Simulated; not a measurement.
**Sr2H5Rh: where the heat goes in a short trajectory**

Level of theory: DFT PBE, scalar-relativistic, plane waves, PAW. Settings: plane waves to 420 eV, k-mesh 2×2×2 (shifted by 0.5, 0.5, 0.5 steps), Fermi–Dirac smearing 0.1 eV. The mesh is coarse. No spin polarisation.

16 atoms start on the lattice sites below (V = 229.7 Å³, 1.04 times the source cell's; static pressure -1.60 GPa, largest force component 0.17 eV/Å) with velocities drawn for 1200 K; constant energy, at which the real crystal may have melted, fixed cell, 119 steps of 1 fs.

```yaml
crystal:
  lattice:
    - [0.00000, -5.40696, 0.00000]
    - [-5.40696, 0.00000, 0.00000]
    - [0.00000, 0.00000, -7.85866]
  atoms:
    - { symbol: Sr, position: [0.00000, 0.50000, 0.25063] }
    - { symbol: Sr, position: [0.50000, 0.00000, 0.75063] }
    - { symbol: Sr, position: [0.50000, 0.00000, 0.25063] }
    - { symbol: Sr, position: [0.00000, 0.50000, 0.75063] }
    - { symbol: H, position: [0.22149, 0.77851, 0.00573] }
    - { symbol: H, position: [0.72149, 0.27851, 0.50573] }
    - { symbol: H, position: [0.27851, 0.27851, 0.50573] }
    - { symbol: H, position: [0.77851, 0.77851, 0.00573] }
    - { symbol: H, position: [0.22149, 0.22149, 0.00573] }
    - { symbol: H, position: [0.72149, 0.72149, 0.50573] }
    - { symbol: H, position: [0.77851, 0.22149, 0.00573] }
    - { symbol: H, position: [0.27851, 0.72149, 0.50573] }
    - { symbol: H, position: [0.50000, 0.50000, 0.26050] }
    - { symbol: H, position: [0.00000, 0.00000, 0.76050] }
    - { symbol: Rh, position: [0.50000, 0.50000, 0.49231] }
    - { symbol: Rh, position: [0.00000, 0.00000, 0.99231] }
```

```csv
t (fs),T (K),kinetic energy (meV/atom),potential energy over the first frame (meV/atom),P with the kinetic part (GPa)
0.0,1200,145.4,0.0,-0.45
8.0,780,94.5,51.4,-1.51
16.0,799,96.9,49.2,1.54
24.0,708,85.8,60.3,0.55
32.0,628,76.1,69.7,0.96
40.0,554,67.1,78.8,0.24
48.0,534,64.7,81.1,0.39
56.0,371,45.0,100.8,2.92
64.0,341,41.3,104.7,-0.10
72.0,475,57.5,88.2,1.79
80.0,467,56.6,89.2,0.94
88.0,521,63.2,82.6,1.12
96.0,679,82.3,63.5,1.83
104.0,542,65.7,80.3,-0.85
112.0,729,88.3,57.2,2.16
```

T counts 3N − 3 degrees of freedom. Means over every step of the second half, not only the rows shown: T = 540 K, kinetic energy 65.5 meV/atom, potential energy 80.4 meV/atom, P = 1.08 GPa.

Q: Does the potential energy follow equipartition for harmonic vibrations?

A: In a harmonic crystal each vibration holds as much potential as kinetic energy on average, here 65.5 meV/atom. The run has 80.4, a ratio of 1.23. That is near one, as for a crystal vibrating about its sites. At constant energy a start from the lattice sites hands about half of the kinetic energy to the potential, so T should settle near 600 K. The time step adds a little: a Verlet scheme lowers a mode's mean kinetic energy against its potential energy by the factor 1 − (ωΔt)²/4. So short a run gives a rough mean. Electronic entropy is part of the potential energy at this smearing.

Q: Split the rise of pressure into the kinetic part and the rest. Can a thermal Grüneisen parameter be estimated?

A: The program counts the kinetic part as N k_B T/V = 0.52 GPa. The pressure lies 2.68 GPa over the static one in all, so the forces add 2.16 GPa. For a harmonic mode with ω ∝ V^(−γ) and an amplitude that scales with the cell, the forces add (2γ − 2/3)U/V, which needs no equipartition; when U equals the kinetic energy K, this and the kinetic part 2K/(3V) sum to the Mie–Grüneisen γE_th/V. With U = N × 80.4 meV, γ = 1/3 + V ΔP_forces/(2U) = 1.54, for harmonic vibrations a mean over the modes weighted by their potential energy, for uniform scaling of the cell (in a layered or otherwise anisotropic crystal this differs from γ under hydrostatic pressure). Most solids fall between 1 and 3, and tetrahedral, framework and layered ones often lower; anharmonic motion and pressure swings in a cell of 16 atoms make this value uncertain by tenths or more.

Wall-clock times with 16 atoms in the input: PBE single point, 0.97 s; PBE dynamics run, 76 s. They ran on 4 threads (processor not recorded). Launch command: `dft run input.yaml --threads 4 --pin off --max-ram 5120MiB --backend cpu --events-out ev --progress --plain --runs-dir out`. This isn't a like-for-like benchmark. The program was a development build.
